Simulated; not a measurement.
# Choice of functional: Co

```xyz
1
Lattice="0.0000 1.7567 1.7567 1.7567 0.0000 1.7567 1.7567 1.7567 0.0000" Properties=species:S:1:pos:R:3 pbc="T T T"
Co    0.0000    0.0000    0.0000
```

The conventional cell has a = 3.513 Å, b = 3.513 Å, c = 3.513 Å, α = 90.00°, β = 90.00°, γ = 90.00°. Co (atom 1) has 12 Co at 2.48 Å as nearest neighbours.

Structure from Materials Project entry mp-102 (possibly hypothetical), not relaxed further.

One fixed cell is solved with several functionals by LAPW (all electrons), scalar-relativistically. A positive pressure means that the functional wants a larger cell.

Settings: a Γ-centred 18×18×18 k mesh, Fermi–Dirac smearing of 0.05 eV, basis error target 1 meV/atom, spin-polarised from start moments Co 2 μB.

| setting | P (GPa) | spin moment on Co (μB) | lowest spin-up level at Γ above −25 eV, from the valence-band top or, without a gap, the Fermi level (eV) |
| --- | --- | --- | --- |
| PBE | 1.01 | 1.68 | -9.15 |
| LDA | -17.16 | 1.64 | -9.11 |
| PBEsol | -9.13 | 1.67 | -9.19 |
| r²SCAN | 0.27 | 1.91 | -9.81 |

Run times: 4 timed runs behind this needed 29 to 79 s of wall time each, on one thread of Arm Neoverse V1 or Arm Neoverse V2. Launch command: `dft run input.yaml --threads 1 --pin off --max-ram 3072MiB --backend cpu --events-out ev --progress --plain --runs-dir out`. The hosts were shared, so the times are rough. The program was a development build.
